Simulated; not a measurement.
## Calculated ¹⁷O NMR of the central transition for SeO2

Cell: a COD entry, its atoms then relaxed with PBE in this cell.

Space group Pmc2_1 (No. 26); a = 5.0722, b = 4.4704, c = 7.5309 Å.

```csv
site,Wyckoff,site symmetry,x,y,z
Se1,2b,m..,0.5000,0.2596,0.0027
Se3,2a,m..,0.0000,0.1222,0.3754
O5,4c,1,0.2511,0.1609,0.8375
O9,2b,m..,0.5000,0.6214,0.9653
O11,2a,m..,0.0000,0.7442,0.6713
```

One atom of each set is listed.

All values are calculated (DFT, PBE, plane waves and PAW, scalar-relativistic, 420 eV cutoff, Γ-centred 5×5×3 k-points, Fermi–Dirac smearing 0.02 eV), not measured.

¹⁷O has I = 5/2 and Q = -25.58 mb (Pyykkö 2018); at 16.4 T its Larmor frequency is ν₀ = 94.7 MHz. Only the quadrupole interaction is simulated: positions count from each site's isotropic chemical shift, and J coupling is left out, as are shift anisotropy and dipolar coupling, which fast spinning averages.

(1) Give C_Q, η, the quadrupolar product P_Q = |C_Q|(1 + η²/3)^½, the second-order isotropic shift and the breadth of the pattern (fast magic-angle spinning) for each O site.

## Answers

(1) 

```
site                      first shell  C_Q (MHz)     η  P_Q (MHz)  δ_QIS (ppm)  breadth (kHz)
  O5  2 Se at 1.82–1.83 Å, angle 123°      -8.79  0.98       10.1        -68.2           14.2
  O9                   1 Se at 1.64 Å      -8.32  0.31       8.45        -47.7           10.4
 O11                   1 Se at 1.65 Å      -8.24  0.27       8.34        -46.6           10.1
```

δ_QIS = −(ν_Q²/30ν₀²)[I(I+1) − 3/4](1 + η²/3) × 10⁶ ppm with ν_Q = 3|C_Q|/[2I(2I−1)]; it falls as 1/B₀² in ppm, and the breadth as 1/B₀ in kHz.

The broadest static pattern spans 48 kHz. The table holds for spinning faster than that; slower spinning leaves sidebands.

At O9 and O11 V_zz points along its bond to Se (within 2°) in each case.

The relaxation (6 steps) took 49 s of wall time (49 s of CPU time) and 0.57 GiB at its peak, on 1 thread of Intel Xeon 6975P-C (Granite Rapids) (x86_64; 16 cores open to the job, memory cap 2.5 GiB, no GPU), a shared host with a load of 0.5 a core.
